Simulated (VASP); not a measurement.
Wanted: the native input for a VASP 6.6.1 run.

```
Task                   : single point
Functional             : PBE
Potentials or basis    : VASP PAW PBE potentials, release 64 (Ga_d, H)
Cutoff                 : 520 eV
k mesh                 : 16 × 16 × 16
Occupations            : gaussian, width 0.1 eV
Spin                   : no spin polarisation
Dipole correction      : no
Further INCAR settings : ALGO = Normal; EDIFF = 1e-07; NBANDS = 14
```

The structure of GaH lies in POSCAR:

```
GaH
1.0
    0.0000000000      2.2617416540      2.2617416540
    2.2617416540      0.0000000000      2.2617416540
    2.2617416540      2.2617416540      0.0000000000
Ga H
1 1
Direct
    0.0000000000      0.0000000000      0.0000000000
    0.5000000000      0.5000000000      0.5000000000
```

The cell comes from a database or a generator and needn't be the stable form of this composition.

The cell isn't the ideal one: Fe -> Ga on all its sites, cell and atoms relaxed.

These files were run (other wordings do the same):

INCAR

```
SYSTEM = GaH
ALGO = Normal ; EDIFF = 1E-7
ENCUT = 520 ; GGA = PE
ISIF = 2 ; ISMEAR = 0
LASPH = .TRUE. ; LCHARG = .FALSE.
LREAL = .FALSE. ; LWAVE = .FALSE.
NBANDS = 14 ; NELM = 80
PREC = Accurate ; SIGMA = 0.1
```

KPOINTS

```
k-points
0
G
  16 16 16
  0 0 0
```

Potentials or basis: VASP PAW PBE potentials, release 64 (Ga_d, H).

Launch:

```sh
$ cat potpaw_PBE.64/Ga_d/POTCAR potpaw_PBE.64/H/POTCAR > POTCAR
$ mpirun -np 1 vasp_std > vasp.out
```

Results of the run:

```json
{
 "Pressure": "0.1 GPa",
 "Band gap on the k mesh": "none (metal or under the smearing width)"
}
```

Wall time 28 s on 1 thread of Intel(R) Xeon(R) Platinum 8488C (Sapphire Rapids) (shared host), peak memory 0.16 GiB.
